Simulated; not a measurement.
# LaP under changes of volume

One of the cells (27.339 Å³/atom); the others are scaled copies at fixed shape and fractional positions:

```
La P
1.0
     0.00000    3.01250    3.01250
     3.01250    0.00000    3.01250
     3.01250    3.01250    0.00000
La P
1 1
Cartesian
  0.0000 0.0000 0.0000
  3.0125 3.0125 3.0125
```

| Property | Result |
| --- | --- |
| Program | unnamed code |
| Functional | r2SCAN |
| Potentials or basis | all-electron LAPW, scalar-relativistic |
| Cutoff | 152 eV (chosen from the basis error) |
| Basis error allowed | 0.001 eV/atom |
| k mesh | 8 × 8 × 8 |
| Occupations | fermi-dirac, width 0.05 eV |
| Spin | no spin polarisation |

```csv
volume (Å³/atom),energy over the lowest point (meV/atom),pressure (GPa)
25.699,51.10,7.6
26.245,?,?
26.792,13.02,3.6
27.339,3.67,1.9
27.886,0.00,0.3
28.432,1.49,-1.2
28.979,7.67,-2.5
```

Problem. What does the run at 26.245 Å³/atom give?

Solution. Energy over the lowest point 28.62 meV/atom; pressure 5.5 GPa.

Worked out: A Birch-Murnaghan fit of order 3 (a polynomial in V^(-2/3)) to the other rows has its minimum at 27.99 Å³/atom with B0 = V·E''(V) = 76 GPa and B' = 3.9. It gives 28.63 meV/atom at 26.245 Å³/atom, against the run's 28.62, and -dE/dV = 5.6 GPa, against 5.5.

Energies are extrapolated to zero smearing.

Timing: 7 timed runs behind this (r2SCAN single point; inputs of 2 atoms) needed 3.3 to 4 s of wall time each (median 3.7 s), on 2 threads of AMD EPYC 7R43 (Zen 3). Launch command: `dft run input.yaml --threads 2 --pin off --max-ram 6144MiB --backend cpu --events-out ev --progress --plain --runs-dir out`. The hosts were shared, so the times are rough. The program was a development build.
